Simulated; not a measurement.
## Strain response of GePt3

The calculation used DFT PBEsol, scalar-relativistic, plane waves, PAW. Run with 420 eV cutoff, 8×8×10 k-mesh, Gaussian smearing of 0.10 eV, no spin polarisation.

Starting point, cell and atoms relaxed:

```yaml
crystal:
  lattice:
    - [3.91668, -3.91230, 0.05096]
    - [3.91668, 3.91230, 0.05096]
    - [-3.85667, 0.00000, 3.88498]
  atoms:
    - { symbol: Ge, position: [0.26990, 0.26990, 0.49802] }
    - { symbol: Ge, position: [0.73010, 0.73010, 0.50198] }
    - { symbol: Pt, position: [0.26526, 0.73474, 0.50000] }
    - { symbol: Pt, position: [0.73474, 0.26526, 0.50000] }
    - { symbol: Pt, position: [0.72010, 0.72010, 0.04515] }
    - { symbol: Pt, position: [0.27990, 0.27990, 0.95485] }
    - { symbol: Pt, position: [0.80124, 0.19876, 0.00000] }
    - { symbol: Pt, position: [0.19876, 0.80124, 0.00000] }
```

Deformation: biaxial strain in the a-b plane, with the length and tilt of c and the atoms relaxed, all within the symmetry that the strain leaves. Energies are extrapolated to zero smearing.

Spin–orbit coupling is left out, which can shift energies with elements as heavy as these.

**Question.** Give the structure at +2.0 %.

**Answer.**
```yaml
crystal:
  lattice:
    - [3.99500, -3.99055, 0.05322]
    - [3.99500, 3.99055, 0.05322]
    - [-3.93005, 0.00000, 3.76713]
  atoms:
    - { symbol: Ge, position: [0.27634, 0.27634, 0.49826] }
    - { symbol: Ge, position: [0.72366, 0.72366, 0.50174] }
    - { symbol: Pt, position: [0.27050, 0.72950, 0.50000] }
    - { symbol: Pt, position: [0.72950, 0.27050, 0.50000] }
    - { symbol: Pt, position: [0.73452, 0.73452, 0.06414] }
    - { symbol: Pt, position: [0.26548, 0.26548, 0.93586] }
    - { symbol: Pt, position: [0.79598, 0.20402, 0.00000] }
    - { symbol: Pt, position: [0.20402, 0.79598, 0.00000] }
```
Space group C2/m (12), 5.3 meV/atom over the relaxed crystal.

Wall times with 8 atoms in the input, where recorded: PBEsol single point, 42 s on 2 threads of Intel Xeon Platinum 8259CL (Skylake/Cascade Lake); PBEsol cell relaxation, 6 min on 2 threads of Arm Neoverse V2. Launch command: `dft run input.yaml --threads 2 --pin off --max-ram 5120MiB --backend cpu --events-out ev --progress --plain --runs-dir out`. Each time covers all that its run computed. The hosts were shared, so the times are rough. The program was a development build.
